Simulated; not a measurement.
**Relaxation of Ga₂Cu**

Computed with an electronic-structure code, DFT r2SCAN, scalar-relativistic, plane waves, PAW. Settings: 500 eV cutoff, 18×18×10 k-mesh, Gaussian smearing of 0.10 eV, no spin polarisation.

What was changed: shear of c along a, cell held, atoms relaxed: +9.0 %.

Command:

```bash
dft run input.yaml --threads 1 --pin off --max-ram 2560MiB --backend cpu --events-out ev --progress --plain --runs-dir out
```

Input:

```yaml
crystal:
  lattice:
    - [2.820232593, 0.0, 0.0]
    - [0.0, 2.820232593, 0.0]
    - [0.5160835422, 0.0, 5.7342615802]
  atoms:
    - { symbol: Ga, position: [0.4685940175, 0.5, 0.2838216992] }
    - { symbol: Ga, position: [0.5314059825, 0.5, 0.7161783008] }
    - { symbol: Cu, position: [0.0, 0.0, 0.0] }
basis:
  ecutwfc: 500
kpoints:
  mp_grid: { grid: [18, 18, 10] }
hamiltonian:
  xc: r2scan
scf:
  occupations: { method: gaussian, width: 0.1 }
output:
  forces: true
  stress: true
  eigenvalues: true
relax:
  adjacent_minimum: "off"
  f_tol: 0.008
  max_steps: 40
```

F is the free energy.

Steps:

```tsv
step	F − F(1) (eV)	largest force component (eV/Å)
1	0.0000	0.060
2	-0.0011	0.050
3	-0.0028	0.007
4	-0.0028	0.007
```

Relaxed structure:

```yaml
crystal:
  lattice:
    - [2.82023, 0.00000, 0.00000]
    - [0.00000, 2.82023, 0.00000]
    - [0.51608, 0.00000, 5.73426]
  atoms:
    - { symbol: Ga, position: [0.45490, 0.50000, 0.28502] }
    - { symbol: Ga, position: [0.54510, 0.50000, 0.71498] }
    - { symbol: Cu, position: [0.00000, 0.00000, 0.00000] }
```

Symmetry: P2/m, No. 10, monoclinic system. Conventional cell: a = 2.820 Å, b = 2.820 Å, c = 5.757 Å, α = 90.00°, β = 95.14°, γ = 90.00°. Around Ga (site symmetry m) lie 5 Ga at 2.51 to 2.82 Å and 4 Cu at 2.57 to 2.59 Å. Cu (site symmetry 2/m) has 8 Ga at 2.57 to 2.59 Å and 4 Cu at 2.82 Å as nearest neighbours.

The run converged. It took 6.9 min on 1 thread of Oxide Virtual Turin-like Processor (Zen 5) (shared host), peak memory 1.4 GiB.